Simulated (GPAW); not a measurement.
Runs of GPAW 26.7.0 on Mg. It takes space group P6/mmm (No. 191, hexagonal). Conventional cell: a = 3.050 Å, b = 3.050 Å, c = 3.045 Å, α = 90.00°, β = 90.00°, γ = 120.00°. Mg (site symmetry 6/mmm) has 8 Mg at 3.04 to 3.05 Å as nearest neighbours. This isn't the form of Mg at room conditions, which is hcp.

| task | level | potentials or basis | cell | smearing | smearing order | eigensolver | optimizer | fmax | max steps | gap on the mesh (eV) | pressure (GPa) |
| --- | --- | --- | --- | --- | --- | --- | --- | --- | --- | --- | --- |
| single point | BLYP+D4 | PAW data sets generated in the run's folder for this functional, pw | as given | methfessel-paxton 0.1 eV | 1 | davidson | - | - | - | none | (a) |
| single point | LDA | the program's PAW data sets (release 1.2.1) made for this functional, pw | as given | gaussian 0.05 eV | - | - | - | - | - | none | -0.6 |
| relaxation of cell and atoms | BLYP+D4 | PAW data sets generated in the run's folder for this functional, pw | relaxed | methfessel-paxton 0.2 eV | 1 | davidson | LBFGS | 0.01 eV/Å | 60 | none | 0.0 |
| single point | RPBE | the program's PAW data sets (release 1.2.1) made for this functional, pw | as given | gaussian 0.05 eV | - | - | - | - | - | none | 2.1 |

Alike in all rows: no spin polarisation; k mesh 10 × 10 × 9; cutoff (eV) 800.

Q: Estimate the missing entries.

A: (a) 0.4.

Caveats: this smearing can pin the Fermi level at a band edge (some runs); pairwise dispersion overbinds metals, which lowers pressure and volume (some runs); the real-space grid changes only in steps as the cell moves (some runs).

A gap of «none» marks a metal or a gap under the smearing width.

Runs at the PBE level aren't shown here.

Wall times: RPBE single point, 12 s; LDA single point, 12 s; BLYP+D4 single point, 12 s; BLYP+D4 cell relaxation, 33 s. They ran on one thread of Arm Neoverse V1. Each time covers all that its run computed. The hosts were shared with other jobs, which can slow a run.
